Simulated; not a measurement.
Set up this calculation, as the native input.

```
Task                : band structure
Functional          : PBE
Potentials or basis : all-electron LAPW, relativistic spinors
Cutoff              : 136 eV (chosen from the basis error)
Basis error allowed : 0.001 eV/atom
k mesh              : 5 × 5 × 5
Occupations         : fermi-dirac, width 0.05 eV
Spin                : spin-orbit coupling, no magnetisation
```

Crystal: TlBr.

```
CELL_PARAMETERS angstrom
3.98000 0.00000 0.00000
0.00000 3.98000 0.00000
0.00000 0.00000 3.98000
ATOMIC_POSITIONS crystal
Tl 0.00000 0.00000 0.00000
Br 0.50000 0.50000 0.50000
```

One way to write it, as run:

input.yaml

```yaml
crystal:
  lattice:
    - [3.98, 0.0, 0.0]
    - [0.0, 3.98, 0.0]
    - [0.0, 0.0, 3.98]
  atoms:
    - { symbol: Tl, position: [0.0, 0.0, 0.0] }
    - { symbol: Br, position: [0.5, 0.5, 0.5] }
kpoints:
  mp_grid: { grid: [5, 5, 5] }
  band_path:
    path:
      - [0.0, 0.0, 0.0]
      - [0.0, 0.5, 0.0]
      - [0.5, 0.5, 0.0]
      - [0.0, 0.0, 0.0]
      - [0.5, 0.5, 0.5]
      - [0.0, 0.5, 0.0]
    npoints: 12
scf:
  occupations: { method: fermi_dirac, width: 0.05 }
hamiltonian:
  xc: pbe
  pseudopotentials: { kind: all_electron, lapw: { basis_error: 0.001 } }
magnetization:
  noncollinear: true
  spin_orbit: true
output:
  forces: true
  stress: true
  eigenvalues: true
```

Potentials or basis: all-electron LAPW, relativistic spinors.

Launch:

```bash
$ dft run input.yaml --threads 1 --pin off --max-ram 3072MiB --backend cpu --events-out ev --progress --plain --runs-dir out
```

It gave:

```yaml
Pressure: 1.0 GPa
Band_gap_along_the_path: 1.25 eV, indirect (least direct gap 1.65 eV)
```

Run time: 58 s on 1 thread of Intel(R) Xeon(R) Platinum 8175M CPU @ 2.50GHz (Skylake/Cascade Lake) (shared host), peak memory 0.46 GiB.
